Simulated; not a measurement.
Input file:

```yaml
crystal:
  lattice:
    - [4.1947908904, 0.0, 0.0]
    - [-2.0973954452, 3.6327954746, 0.0]
    - [0.0, 0.0, 5.5087075147]
  atoms:
    - { symbol: Ba, position: [0.0, 0.0, 0.0] }
    - { symbol: Al, position: [0.66666667, 0.33333333, 0.5] }
    - { symbol: Ge, position: [0.33333333, 0.66666667, 0.5] }
basis:
  ecutwfc: 420
kpoints:
  mp_grid: { grid: [12, 12, 8] }
hamiltonian:
  xc: pbe
scf:
  occupations: { method: gaussian, width: 0.1 }
output:
  forces: true
  stress: true
  eigenvalues: true
```

Command:
```bash
dft run input.yaml --threads 1 --pin off --max-ram 1331MiB --backend cpu --events-out ev --progress --plain --runs-dir out
```

Method: DFT PBE, scalar-relativistic, plane waves, PAW.

From the run's log, abridged:

```
Pseudopotentials: kind: paw
Pseudopotential: Ba, paw, valence charge 10, recommended cutoff 420 eV (normal)
Pseudopotential: Al, paw, valence charge 3, recommended cutoff 420 eV (normal)
Pseudopotential: Ge, paw, valence charge 14, recommended cutoff 420 eV (normal)
Functional definition: PBE
Crystal: 3 atoms, lattice volume = 83.946 Å³
Basis set: ecut = 420 eV, 1633 PW (Γ), exchange–correlation on 60×60×80 points (8 copies of the dense FFT grid, shifted against one another)
Bands: 18, of which v1, the nominal top of the filled ones, is band 14 counted from 1 (13 counted from 0)
Symmetry: 12 space group operations
Space group: P-6m2 (ITA 187), of the structure as read, at distance tolerance 4.4e-5 Å
k-points: 95 of 1152 (time reversal used)
Initial density: superposition of atomic densities (neutral atoms: chi_scale 0, normalization atom), corrected by the library's trained network
Initial wavefunctions: pseudopotential atomic-orbital guess
Functional: x = pbe(κ = 0.804, μ = 0.21951497), c = pbe(β = 0.06672455)
SCF iter   1: F=—  HF=-10783.322210 eV  |F-HF|=—  |Δ(HF+E_count)|=         —  Δρ=2.89e-3  dr2=2.26e-2  ethr=1.77e-3  ⟨swp⟩=7.6  Hψ=10321  notcnv=0
SCF iter   2: F=—  HF=-10783.317924 eV  |F-HF|=—  |Δ(HF+E_count)|=   4.29e-3  Δρ=1.91e-3  dr2=1.12e-2  ethr=8.37e-5  ⟨swp⟩=1.0  Hψ=2470  notcnv=0
SCF iter   3: F=—  HF=-10783.315180 eV  |F-HF|=—  |Δ(HF+E_count)|=   2.74e-3  Δρ=7.00e-4  dr2=5.45e-4  ethr=4.14e-5  ⟨swp⟩=2.0  Hψ=2152  notcnv=0  defer=1
SCF iter   4: F=—  HF=-10783.314898 eV  |F-HF|=—  |Δ(HF+E_count)|=   2.81e-4  Δρ=2.99e-4  dr2=1.55e-4  ethr=2.02e-6  ⟨swp⟩=2.0  Hψ=2843  notcnv=0  defer=1
SCF iter   5: F=—  HF=-10783.314865 eV  |F-HF|=—  |Δ(HF+E_count)|=   3.34e-5  Δρ=1.67e-4  dr2=7.21e-5  ethr=5.73e-7  ⟨swp⟩=1.1  Hψ=1751  notcnv=0  defer=1
SCF iter   6: F=—  HF=-10783.314828 eV  |F-HF|=—  |Δ(HF+E_count)|=   3.67e-5  Δρ=6.02e-5  dr2=8.21e-6  ethr=2.67e-7  ⟨swp⟩=2.6  Hψ=2901  notcnv=0  defer=1
SCF iter   7: F=—  HF=-10783.314826 eV  |F-HF|=—  |Δ(HF+E_count)|=   2.19e-6  Δρ=1.45e-5  dr2=4.02e-7  ethr=3.04e-8  ⟨swp⟩=3.0  Hψ=2926  notcnv=0  defer=1
SCF iter   8: F=-10783.314826 eV  HF=-10783.314826 eV  |F-HF|=1.32e-8  |Δ(HF+E_count)|=   7.58e-8  Δρ=3.04e-6  dr2=1.79e-8  ethr=3.70e-10  ⟨swp⟩=6.2  Hψ=8631  notcnv=0
SCF 1 converged in 8 iterations: F = -10783.314826 eV  dr2 = 1.79e-8
SCF converged after 8 iterations
Free energy (F): -10783.314826 eV
Harris-Foulkes:  -10783.314826 eV  (|F-HF|=1.32e-8)
Internal energy: -10783.307044 eV  (E = F + TS)
E sigma→0 (E₀):  -10783.310935 eV
Entropy (-TS):   -0.007782 eV (-2.594 meV/atom)
Fermi energy:    8.341397 eV
--- Per-component energies (eV) ---
  E_band       = -186.607440
  E_kinetic    = 303.642827
  E_local      = -3038.876568  (includes V_loc(G=0)·N_el)
  E_nonlocal   = 486.337786
  E_hartree    = 1322.503244
  E_xc         = -283.790005
  E_vxc        = -229.809086  (∫ρ·V_xc dr)
  E_paw        = -7713.399868  (= ΣΔE_a)
  E_vpaw       = -352.914176  (= ΣTr[D̂ρ^β])
  E_aug_tail   = 0.000314  (compensation charges beyond the density's cutoff)
  E_ewald      = -1859.724774
  E_smearing   = -0.007782  (= −TS)
--- Forces (eV/Å), atoms counted from 1 ---
  atom   1  Ba     0.00000000     0.00000000     0.00000000
  atom   2  Al     0.00000000     0.00000000     0.00000000
  atom   3  Ge     0.00000000     0.00000000     0.00000000
--- Stress (GPa, compression-positive) ---
        5.393825       0.000000       0.000000
        0.000000       5.393825       0.000000
        0.000000       0.000000      -2.766646
  P = ⅓ Tr σ = 2.6737 GPa (26.737 kbar)
--- Band table (eV; the first three rows and the last of 95) ---
  k-point 0: bands = ["-19.7237", "-15.7278", "-15.7278", "-15.7184", "-15.7019", "-15.7019", "-5.0446", "-4.6609", "-4.6609", "-1.7561", "6.4854", "7.5099", "7.5099", "7.5941", "9.3138", "11.2360", "11.2360", "12.0307"]
  k-point 1: bands = ["-19.7235", "-15.7278", "-15.7278", "-15.7184", "-15.7019", "-15.7019", "-5.0808", "-4.6603", "-4.6603", "-1.6686", "6.0382", "7.5348", "7.5348", "8.0432", "9.3631", "11.0207", "11.0207", "11.6535"]
  k-point 2: bands = ["-19.7229", "-15.7278", "-15.7278", "-15.7185", "-15.7019", "-15.7019", "-5.1632", "-4.6588", "-4.6588", "-1.4555", "5.3744", "7.5982", "7.5982", "8.7359", "9.4914", "10.6824", "10.6824", "11.1840"]
  k-point 94: bands = ["-19.6521", "-15.7265", "-15.7253", "-15.7150", "-15.7033", "-15.7026", "-5.1297", "-5.1291", "-4.9382", "-0.0675", "2.6516", "5.1192", "7.3673", "8.1492", "10.8484", "11.5252", "12.0297", "12.3812"]
```

The calculation finished and met its thresholds.

The PBE single point behind this (3 atoms in its input) took 30 s (wall time) on one thread (processor not recorded). The program was a development build.
